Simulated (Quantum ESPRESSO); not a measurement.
# CuO (Tenorite) (C2/c) in Quantum ESPRESSO: further runs

One crystal, CuO (Tenorite), is run at these levels: LDA; tasks: single point, equation of state.

Program: Quantum ESPRESSO 7.5. These are calculated values, not measurements. Logs are shortened: lines on timing, memory, paths and dates and some standing lists are left out, and cuts for length are marked.

### Step 1. The structure

It takes space group C2/c (No. 15, monoclinic). Conventional cell: a = 4.684 Å, b = 3.423 Å, c = 5.129 Å, α = 90.00°, β = 99.54°, γ = 90.00°. Cu (site symmetry -1) has 4 O at 1.95 to 1.96 Å as nearest neighbours. O (site symmetry 2) has 4 Cu at 1.95 to 1.96 Å as nearest neighbours.

### Step 2. Single point, LDA, 9.53 Å³/atom

File pw.in:

```
&CONTROL
  calculation = 'scf'
  prefix = 'pwscf'
  outdir = './tmp'
  pseudo_dir = './pseudo'
  tstress = .true.
  disk_io = 'nowf'
/
&SYSTEM
  ibrav = 0
  nat = 4
  ntyp = 2
  ecutwfc = 56
  ecutrho = 448
  nbnd = 34
  occupations = 'smearing'
  smearing = 'fd'
  degauss = 0.00367493
/
&ELECTRONS
  conv_thr = 8d-10
  electron_maxstep = 120
  mixing_beta = 0.5
/
ATOMIC_SPECIES
Cu    63.5460 cu_lda_v1.2.uspp.F.UPF
O     15.9990 o_lda_v1.2.uspp.F.UPF
CELL_PARAMETERS angstrom
   2.2940437287   -1.6763657078    0.0000000000
   2.2940437287    1.6763657078    0.0000000000
  -0.8326750593    0.0000000000    4.9546185987
ATOMIC_POSITIONS crystal
Cu     0.5000000000    0.0000000000    0.5000000000
Cu     0.0000000000    0.5000000000    0.0000000000
O      0.4184000000    0.5816000000    0.7500000000
O      0.5816000000    0.4184000000    0.2500000000
K_POINTS automatic
10 10 5 0 0 0
```

Potentials or basis: GBRV 1.5 LDA.

The run is started by

```
$ OMP_NUM_THREADS=1 mpirun -n 2 pw.x -nk 2 -in pw.in > pw.out
```

pw.out:

```text
This program is part of the open-source Quantum ESPRESSO suite
     for quantum simulation of materials; please cite
[... 13 lines left out ...]
     --------------------
     sticks:   dense  smooth     PW     G-vecs:    dense   smooth      PW
     Sum         989     483    155                41153    14551    2597

     Using Slab Decomposition

     bravais-lattice index     =            0
     lattice parameter (alat)  =       5.3692  a.u.
     unit-cell volume          =     257.1623 (a.u.)^3
     number of atoms/cell      =            4
     number of atomic types    =            2
     number of electrons       =        50.00
     number of Kohn-Sham states=           34
     kinetic-energy cutoff     =      56.0000  Ry
     charge density cutoff     =     448.0000  Ry
     scf convergence threshold =      8.0E-10
     mixing beta               =       0.5000
     number of iterations used =            8  plain     mixing
     Exchange-correlation= SLA  PZ   NOGX NOGC
                           (   1   1   0   0   0   0   0)

     celldm(1)=   5.369230  celldm(2)=   0.000000  celldm(3)=   0.000000
     celldm(4)=   0.000000  celldm(5)=   0.000000  celldm(6)=   0.000000

     crystal axes: (cart. coord. in units of alat)
               a(1) = (   0.807400  -0.590005   0.000000 )
               a(2) = (   0.807400   0.590005   0.000000 )
               a(3) = (  -0.293064   0.000000   1.743802 )

     reciprocal axes: (cart. coord. in units 2 pi/alat)
               b(1) = (  0.619272 -0.847451  0.104075 )
               b(2) = (  0.619272  0.847451  0.104075 )
               b(3) = ( -0.000000  0.000000  0.573460 )

     PseudoPot. # 1 for Cu read from file:
     cu_lda_v1.2.uspp.F.UPF
     Pseudo is Ultrasoft + core correction, Zval = 19.0
     Generated by new atomic code, or converted to UPF format
     Using radial grid of  867 points,  6 beta functions with:
                l(1) =   0
                l(2) =   0
                l(3) =   1
                l(4) =   1
                l(5) =   2
                l(6) =   2
     Q(r) pseudized with  8 coefficients,  rinner =    1.150   1.150   1.150
                                                       1.150   1.150

     PseudoPot. # 2 for O  read from file:
     o_lda_v1.2.uspp.F.UPF
     Pseudo is Ultrasoft + core correction, Zval =  6.0
     Generated by new atomic code, or converted to UPF format
     Using radial grid of  737 points,  5 beta functions with:
                l(1) =   0
                l(2) =   0
                l(3) =   1
                l(4) =   1
                l(5) =   2
     Q(r) pseudized with  8 coefficients,  rinner =    0.900   0.900   0.900
                                                       0.900   0.900

     atomic species   valence    mass     pseudopotential
     Cu               19.00    63.54600     Cu( 1.00)
     O                 6.00    15.99900     O ( 1.00)

      4 Sym. Ops., with inversion, found ( 2 have fractional translation)

   Cartesian axes

     site n.     atom                  positions (alat units)
         1        Cu     tau(   1) = (   0.2571678  -0.2950025   0.8719008  )
         2        Cu     tau(   2) = (   0.4036998   0.2950025   0.0000000  )
         3        O      tau(   3) = (   0.5876017   0.0962888   1.3078513  )
         4        O      tau(   4) = (   0.7341337  -0.0962888   0.4359504  )

     number of k points=   141  Fermi-Dirac smearing, width (Ry)=  0.0037

     Number of k-points >= 100: set verbosity='high' to print them.

     Dense  grid:    41153 G-vectors     FFT dimensions: (  40,  40,  64)

     Smooth grid:    14551 G-vectors     FFT dimensions: (  25,  25,  48)

     Check: negative core charge=   -0.000002

     Initial potential from superposition of free atoms

     starting charge      48.0000, renormalised to      50.0000
     Starting wfcs are   34 randomized atomic wfcs

     Self-consistent Calculation

     iteration #  1     ecut=    56.00 Ry     beta= 0.50
     Davidson diagonalization with overlap
     ethr =  1.00E-02,  avg # of iterations =  4.4

     total energy              =    -869.11639100 Ry
     estimated scf accuracy    <       4.61408216 Ry

     iteration #  2     ecut=    56.00 Ry     beta= 0.50
     Davidson diagonalization with overlap
     ethr =  9.23E-03,  avg # of iterations =  3.0

     total energy              =    -870.63761403 Ry
     estimated scf accuracy    <       8.25868203 Ry

     iteration #  3     ecut=    56.00 Ry     beta= 0.50
     Davidson diagonalization with overlap
     ethr =  9.23E-03,  avg # of iterations =  2.0

     total energy              =    -871.52360104 Ry
     estimated scf accuracy    <       0.22510029 Ry

     iteration #  4     ecut=    56.00 Ry     beta= 0.50
     Davidson diagonalization with overlap
     ethr =  4.50E-04,  avg # of iterations =  2.2

     total energy              =    -871.54525846 Ry
     estimated scf accuracy    <       0.02098855 Ry

     iteration #  5     ecut=    56.00 Ry     beta= 0.50
     Davidson diagonalization with overlap
     ethr =  4.20E-05,  avg # of iterations =  3.7

     total energy              =    -871.55042462 Ry
     estimated scf accuracy    <       0.00799850 Ry

     iteration #  6     ecut=    56.00 Ry     beta= 0.50
     Davidson diagonalization with overlap
     ethr =  1.60E-05,  avg # of iterations =  1.4

     total energy              =    -871.55117147 Ry
     estimated scf accuracy    <       0.00034725 Ry

     iteration #  7     ecut=    56.00 Ry     beta= 0.50
     Davidson diagonalization with overlap
     ethr =  6.95E-07,  avg # of iterations =  3.2

     total energy              =    -871.55119603 Ry
     estimated scf accuracy    <       0.00005884 Ry

     iteration #  8     ecut=    56.00 Ry     beta= 0.50
     Davidson diagonalization with overlap
     ethr =  1.18E-07,  avg # of iterations =  2.0

     total energy              =    -871.55121161 Ry
     estimated scf accuracy    <       0.00002474 Ry

     iteration #  9     ecut=    56.00 Ry     beta= 0.50
     Davidson diagonalization with overlap
     ethr =  4.95E-08,  avg # of iterations =  1.0

     total energy              =    -871.55121514 Ry
     estimated scf accuracy    <       0.00000012 Ry

     iteration # 10     ecut=    56.00 Ry     beta= 0.50
     Davidson diagonalization with overlap
     ethr =  2.35E-10,  avg # of iterations =  3.8

     total energy              =    -871.55121525 Ry
     estimated scf accuracy    <       0.00000003 Ry

     iteration # 11     ecut=    56.00 Ry     beta= 0.50
     Davidson diagonalization with overlap
     ethr =  6.65E-11,  avg # of iterations =  1.0

     total energy              =    -871.55121524 Ry
     estimated scf accuracy    <       0.00000001 Ry

     iteration # 12     ecut=    56.00 Ry     beta= 0.50
     Davidson diagonalization with overlap
     ethr =  2.67E-11,  avg # of iterations =  1.2

     End of self-consistent calculation

     Number of k-points >= 100: set verbosity='high' to print the bands.

     the Fermi energy is    12.6942 ev

!    total energy              =    -871.55121525 Ry
     estimated scf accuracy    <          4.5E-10 Ry
     smearing contrib. (-TS)   =      -0.00134194 Ry
     internal energy E=F+TS    =    -871.54987330 Ry

     The total energy is F=E-TS. E is the sum of the following terms:
     one-electron contribution =    -602.87808521 Ry
     hartree contribution      =     329.66752187 Ry
     xc contribution           =     -90.80972314 Ry
     ewald contribution        =    -507.52958682 Ry

     convergence has been achieved in  12 iterations

     Computing stress (Cartesian axis) and pressure

          total   stress  (Ry/bohr**3)                   (kbar)     P=       33.76
   0.00020599  -0.00000000  -0.00011213           30.30       -0.00      -16.50
  -0.00000000   0.00028484  -0.00000000           -0.00       41.90       -0.00
  -0.00011213  -0.00000000   0.00019761          -16.50       -0.00       29.07

=------------------------------------------------------------------------------=
   JOB DONE.
=------------------------------------------------------------------------------=
```

Run time: 2.3 min. Hardware: 2 MPI ranks of Intel Xeon at 2.50GHz (Skylake/Cascade Lake), shared host; peak memory 0.44 GiB.

What came out:

```yaml
Free_energy: -11858.0584 eV
Pressure: 3.4 GPa
Band_gap_on_the_k_mesh: none (metal or under the smearing width)
```

Caveat: the run has no spin polarisation; semilocal functionals often make such compounds metallic where correlation or magnetic order opens a gap, which also shifts bond lengths.

### Step 3. Single point, LDA, 9.73 Å³/atom

Edit pw.in of step 2 so:

```diff
@@ -28,5 +28,5 @@
 CELL_PARAMETERS angstrom
-   2.2940437287   -1.6763657078    0.0000000000
-   2.2940437287    1.6763657078    0.0000000000
-  -0.8326750593    0.0000000000    4.9546185987
+   2.3101994985   -1.6881714891    0.0000000000
+   2.3101994985    1.6881714891    0.0000000000
+  -0.8385391614    0.0000000000    4.9895114286
 ATOMIC_POSITIONS crystal
```

Potentials or basis: GBRV 1.5 LDA.

The run is started by

```
$ OMP_NUM_THREADS=1 mpirun -n 2 pw.x -nk 2 -in pw.in > pw.out
```

Run time: 2.3 min. Hardware: 2 MPI ranks of Intel Xeon at 2.50GHz (Skylake/Cascade Lake), shared host; peak memory 0.46 GiB.

Results (log left out):

```yaml
Free_energy: -11858.0662 eV
Pressure: -1.2 GPa
Band_gap_on_the_k_mesh: none (metal or under the smearing width)
```

Caveat: the run has no spin polarisation; semilocal functionals often make such compounds metallic where correlation or magnetic order opens a gap, which also shifts bond lengths.

### Step 4. Single point, LDA, 9.93 Å³/atom

Edit pw.in of step 3 so:

```diff
@@ -28,5 +28,5 @@
 CELL_PARAMETERS angstrom
-   2.3101994985   -1.6881714891    0.0000000000
-   2.3101994985    1.6881714891    0.0000000000
-  -0.8385391614    0.0000000000    4.9895114286
+   2.3261324123   -1.6998144190    0.0000000000
+   2.3261324123    1.6998144190    0.0000000000
+  -0.8443223728    0.0000000000    5.0239229397
 ATOMIC_POSITIONS crystal
```

The run is started by

```
$ OMP_NUM_THREADS=1 mpirun -n 2 pw.x -nk 2 -in pw.in > pw.out
```

Run time: 2.4 min. Hardware: 2 MPI ranks of Intel Xeon at 2.50GHz (Skylake/Cascade Lake), shared host; peak memory 0.46 GiB.

It converged, with:

```
Free energy            : -11858.0524 eV
Pressure               : -5.2 GPa
Band gap on the k mesh : none (metal or under the smearing width)
```

Caveat: the run has no spin polarisation; semilocal functionals often make such compounds metallic where correlation or magnetic order opens a gap, which also shifts bond lengths.

### Step 5. Single point, LDA, 10.13 Å³/atom

Edit pw.in of step 4 so:

```diff
@@ -28,5 +28,5 @@
 CELL_PARAMETERS angstrom
-   2.3261324123   -1.6998144190    0.0000000000
-   2.3261324123    1.6998144190    0.0000000000
-  -0.8443223728    0.0000000000    5.0239229397
+   2.3418500000   -1.7113000000    0.0000000000
+   2.3418500000    1.7113000000    0.0000000000
+  -0.8500274268    0.0000000000    5.0578693947
 ATOMIC_POSITIONS crystal
```

The run is started by

```
$ OMP_NUM_THREADS=1 mpirun -n 2 pw.x -nk 2 -in pw.in > pw.out
```

It took 3.3 min on 2 MPI ranks of Intel Xeon at 2.50GHz (Skylake/Cascade Lake), shared host; peak memory 0.46 GiB.

The run converged. Its results:

| Property | Result |
| --- | --- |
| Free energy | -11858.0196 eV |
| Pressure | -8.8 GPa |
| Band gap on the k mesh | none (metal or under the smearing width) |

Caveat: the run has no spin polarisation; semilocal functionals often make such compounds metallic where correlation or magnetic order opens a gap, which also shifts bond lengths.

### Step 6. Single point, LDA, 10.34 Å³/atom

Edit pw.in of step 5 so:

```diff
@@ -28,5 +28,5 @@
 CELL_PARAMETERS angstrom
-   2.3418500000   -1.7113000000    0.0000000000
-   2.3418500000    1.7113000000    0.0000000000
-  -0.8500274268    0.0000000000    5.0578693947
+   2.3573593924   -1.7226334429    0.0000000000
+   2.3573593924    1.7226334429    0.0000000000
+  -0.8556569116    0.0000000000    5.0913661947
 ATOMIC_POSITIONS crystal
```

Potentials or basis: GBRV 1.5 LDA.

The run is started by

```
$ OMP_NUM_THREADS=1 mpirun -n 2 pw.x -nk 2 -in pw.in > pw.out
```

Run time: 3.2 min. Hardware: 2 MPI ranks of Intel Xeon at 2.50GHz (Skylake/Cascade Lake), shared host; peak memory 0.48 GiB.

It converged, with:

- Free energy: -11857.9697 eV
- Pressure: -12.0 GPa
- Band gap on the k mesh: none (metal or under the smearing width)

Caveat: the run has no spin polarisation; semilocal functionals often make such compounds metallic where correlation or magnetic order opens a gap, which also shifts bond lengths.

### Step 7. Single point, LDA, 10.54 Å³/atom

Edit pw.in of step 6 so:

```diff
@@ -28,5 +28,5 @@
 CELL_PARAMETERS angstrom
-   2.3573593924   -1.7226334429    0.0000000000
-   2.3573593924    1.7226334429    0.0000000000
-  -0.8556569116    0.0000000000    5.0913661947
+   2.3726673498   -1.7338196878    0.0000000000
+   2.3726673498    1.7338196878    0.0000000000
+  -0.8612132810    0.0000000000    5.1244279405
 ATOMIC_POSITIONS crystal
```

The run is started by

```
$ OMP_NUM_THREADS=1 mpirun -n 2 pw.x -nk 2 -in pw.in > pw.out
```

It took 3.1 min on 2 MPI ranks of Intel Xeon at 2.50GHz (Skylake/Cascade Lake), shared host; peak memory 0.48 GiB.

The run converged. Its results:

| Property | Result |
| --- | --- |
| Free energy | -11857.9047 eV |
| Pressure | -14.7 GPa |
| Band gap on the k mesh | none (metal or under the smearing width) |

Caveat: the run has no spin polarisation; semilocal functionals often make such compounds metallic where correlation or magnetic order opens a gap, which also shifts bond lengths.

### Step 8. Single point, LDA, 10.74 Å³/atom

Edit pw.in of step 7 so:

```diff
@@ -28,5 +28,5 @@
 CELL_PARAMETERS angstrom
-   2.3726673498   -1.7338196878    0.0000000000
-   2.3726673498    1.7338196878    0.0000000000
-  -0.8612132810    0.0000000000    5.1244279405
+   2.3877802882   -1.7448634230    0.0000000000
+   2.3877802882    1.7448634230    0.0000000000
+  -0.8666988638    0.0000000000    5.1570684890
 ATOMIC_POSITIONS crystal
```

The run is started by

```
$ OMP_NUM_THREADS=1 mpirun -n 2 pw.x -nk 2 -in pw.in > pw.out
```

Wall time 3.4 min (2 MPI ranks of Intel Xeon at 2.50GHz (Skylake/Cascade Lake), shared host); peak memory 0.42 GiB.

It converged, with:

```yaml
Free_energy: -11857.8263 eV
Pressure: -17.2 GPa
Band_gap_on_the_k_mesh: none (metal or under the smearing width)
```

Caveat: the run has no spin polarisation; semilocal functionals often make such compounds metallic where correlation or magnetic order opens a gap, which also shifts bond lengths.

### Step 9. Equation of state, LDA

Potentials or basis: GBRV 1.5 LDA.

No new run: the results of the series are fitted here.

What came out:

| Item | Value |
| --- | --- |
| Equilibrium volume | 9.70 Å³/atom |
| Bulk modulus at fixed shape and positions | 207 GPa |
| Pressure derivative of the bulk modulus | 4.7 |

Energy against volume, from the lowest point:
```tsv
volume (Å³/atom)	energy (meV/atom)
9.527	1.95
9.730	0.00
9.932	3.43
10.135	11.65
10.338	24.13
10.540	40.37
10.743	59.96
```

Caveat: the cell was scaled at fixed shape and fractional positions, which overstates the stiffness of a crystal with free parameters, most of all of layers and chains; the run has no spin polarisation.
